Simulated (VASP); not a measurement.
A run of VASP 6.6.1:

Contents of INCAR:

```
  ALGO = Normal
  DIPOL = 0.5 0.5 0.500
  EDIFF = 1E-8
  ENCUT = 750
  GGA = PE
  IDIPOL = 3
  ISIF = 2
  ISMEAR = 0
  LASPH = T
  LCHARG = F
  LDIPOL = T
  LREAL = F
  LVACPOTAV = T
  LVHAR = T
  LWAVE = F
  NBANDS = 22
  NELM = 120
  PREC = Accurate
  SIGMA = 0.05
```

The input KPOINTS:

```
k-points
0
Gamma
  12 12 1
```

Contents of POSCAR:

```
HfS2
1.0
    3.6396641800      0.0000000000      0.0000000000
   -1.8198320900      3.1520416400      0.0000000000
    0.0000000000      0.0000000000     24.8588062136
S Hf
2 1
Direct
    0.6666666667      0.3333333333      0.4424991251
    0.3333333333      0.6666666667      0.5575008749
    0.0000000000      0.0000000000      0.5000000000
```

Potentials or basis: VASP PAW PBE potentials, release 64 (S, Hf_pv).

Launch:

```sh
$ cat potpaw_PBE.64/S/POTCAR potpaw_PBE.64/Hf_pv/POTCAR > POTCAR
$ mpirun -np 1 vasp_std > vasp.out
```

Hardware: 1 thread of Intel(R) Xeon(R) 6975P-C (Granite Rapids), with other jobs on the host.

Q: How long does it take, and how much memory?

A: It took 3.6 min on 1 thread of Intel(R) Xeon(R) 6975P-C (Granite Rapids), on a shared host, peak memory 0.71 GiB. Counts: scf iterations 27, k points 19.
